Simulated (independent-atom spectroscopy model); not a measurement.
V₂N: microprobe k-ratios

Material: V₂N, density 6.166 g/cm³ (from a DFT-relaxed cell). k-ratios are calculated against notional pure-element standards by Monte Carlo with 8000 tracks; absorption is included, secondary fluorescence is not, and H to Be give no line. Absorption of lines under 1 keV comes from tables that are poor there, so their k-ratios are uncertain by tens of per cent; lines near an edge of the matrix are ill-defined too.

Input settings:

```yaml
task: "epma"
elements: ["V", "N"]
counts: [2, 1]
density: 6.166   # g/cm^3
beam_energy: 15.0   # keV
take_off_angle: 52.5   # deg
```

Beam 15 keV at normal incidence, take-off angle 52.5°.

```
line  mass share (%)  k-ratio  k / mass fraction  escaping fraction  mean depth (nm)
V Kα            87.9    0.846               0.96               0.98              240
N Kα            12.1   0.0984               0.81               0.42              320
```

Run: 0.82 s of CPU time on 1 thread of Intel(R) Xeon(R) Processor @ 2.60GHz (shared host), peak memory 0.87 GiB. The time includes the standards where they had not yet been cached.
